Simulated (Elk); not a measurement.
# Cu2O (Cuprite) under changes of volume

One of the cells (12.885 Å³/atom); the others are scaled copies at fixed shape and fractional positions:

```
Cu O
1.0
     4.26000    0.00000    0.00000
     0.00000    4.26000    0.00000
     0.00000    0.00000    4.26000
Cu O
4 2
Direct
  0.75000 0.25000 0.75000
  0.75000 0.75000 0.25000
  0.25000 0.75000 0.75000
  0.25000 0.25000 0.25000
  0.50000 0.50000 0.50000
  0.00000 0.00000 0.00000
```

```yaml
Program: Elk 11.2.3 (patched build)
Functional: revPBE
Potentials_or_basis: APW+lo converged
rgkmax: 10
k_mesh: 4 × 4 × 4
Occupations: fermi-dirac, width 0.05 eV
Spin: no spin polarisation
```

| volume (Å³/atom) | energy over the lowest point (meV/atom) | gap on the mesh (eV) |
| --- | --- | --- |
| 12.112 | 66.03 | 0.69 |
| 12.369 | 43.52 | 0.63 |
| 12.627 | 26.28 | 0.59 |
| 12.885 | ? | ? |
| 13.142 | 5.52 | 0.50 |
| 13.400 | 1.06 | 0.46 |
| 13.658 | 0.00 | 0.42 |

Problem. What does the run at 12.885 Å³/atom give?

Solution. Energy over the lowest point 13.77 meV/atom; gap on the mesh 0.54 eV.

Worked out: A Birch-Murnaghan fit of order 3 (a polynomial in V^(-2/3)) to the other rows has its minimum at 13.61 Å³/atom with B0 = V·E''(V) = 102 GPa and B' = 4.8. It gives 13.76 meV/atom at 12.885 Å³/atom, against the run's 13.77. A straight line through the other rows of the gap, of slope -2.21 eV per unit of ln V (its deformation potential), gives 0.55 eV, against the run's 0.54.

Energies are extrapolated to zero smearing.

Caveats: some core charge leaks from the spheres.

Time and hardware: 7 timed runs behind this (revPBE equation of state; inputs of 6 atoms) took 2.2 to 3 min of wall time each (median 2.6 min), on 8 threads of Intel Xeon 6975P-C (Granite Rapids). The hosts were shared with other jobs, which can slow a run.
